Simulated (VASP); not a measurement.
# GaP: energy and pressure at two fixed cells

GaP, R3m (no. 160), 2 atoms in the cell. LDA (VWN5); PAW potentials Ga_d, P (LDA set).

The cell is changed on purpose: last atom moved by 0.05 Å along a1+a2+a3.

Second cell: the original cell, with no atom moved and no strain, at 1.03 times its volume.

## Input

INCAR:
```
SYSTEM = GaP
PREC     = Accurate       ! precision mode
ENCUT    = 800            ! plane-wave cutoff, eV
EDIFF    = 1E-8           ! SCF threshold, eV
ISMEAR   = 0              ! smearing method
SIGMA    = 0.02           ! smearing width, eV
LREAL    = .FALSE.        ! projectors in reciprocal space
LASPH    = .TRUE.         ! aspherical terms in the spheres
GGA_COMPAT= .FALSE.      
ALGO     = Normal         ! electronic algorithm
NELM     = 150            ! most SCF steps
ISIF     = 2              ! what is computed and relaxed
LWAVE    = .FALSE.        ! write WAVECAR
LCHARG   = .FALSE.        ! write CHGCAR
GGA      = VW             ! functional
NBANDS   = 16             ! bands
KPAR     = 2            
ADDGRID  = .TRUE.        
```

KPOINTS:
```
Automatic mesh
0
Gamma
  10 10 10
  0 0 0
```

POSCAR.step1:
```
GaP
1.0
    0.0000000000      2.7522344282      2.7522344282
    2.7522344282      0.0000000000      2.7522344282
    2.7522344282      2.7522344282      0.0000000000
Ga P
1 1
Direct
    0.0000000000      0.0000000000      0.0000000000
    0.7500000000      0.7500000000      0.7500000000
```

POSCAR.step2:
```
GaP
1.0
    0.0000000000      2.7252500000      2.7252500000
    2.7252500000      0.0000000000      2.7252500000
    2.7252500000      2.7252500000      0.0000000000
Ga P
1 1
Direct
    0.0000000000      0.0000000000      0.0000000000
    0.7552963100      0.7552963100      0.7552963100
```

Commands (each step's output is kept before the next begins):
```
cat potpaw_LDA.64/Ga_d/POTCAR potpaw_LDA.64/P/POTCAR > POTCAR
cp POSCAR.step1 POSCAR
mpirun -np 2 vasp_std > vasp.out
rm WAVECAR CHG
cp POSCAR.step2 POSCAR
mpirun -np 2 vasp_std > vasp.out
```

## Result

- Energy of the cell in POSCAR.step1 less that of the cell in POSCAR.step2 (eV/atom): 0.0085
- Pressure on the cell in POSCAR.step2 (GPa): -2.7
- Gap of the cell in POSCAR.step2 on the mesh (eV): 1.36

POSCAR.step1 is the original cell, with no atom moved and no strain, at 1.03 times its volume, so the energy difference holds the displacement or strain as well as the volume; POSCAR.step2 is the given cell with its last atom moved by 0.05 A along a1+a2+a3, and the other values belong to it.

Limits: One atom is displaced by 0.05 Å on purpose; pressure, forces and gap belong to that cell (POSCAR.step2), and the energy difference is that of POSCAR.step1 less this one, displacement or strain included; the gap is that of the mesh's own k points, so odd and even meshes can disagree.

VASP 6.6.1 took 75 s on 2 cores (Intel Xeon Platinum 8559C (Emerald Rapids)), a shared host.
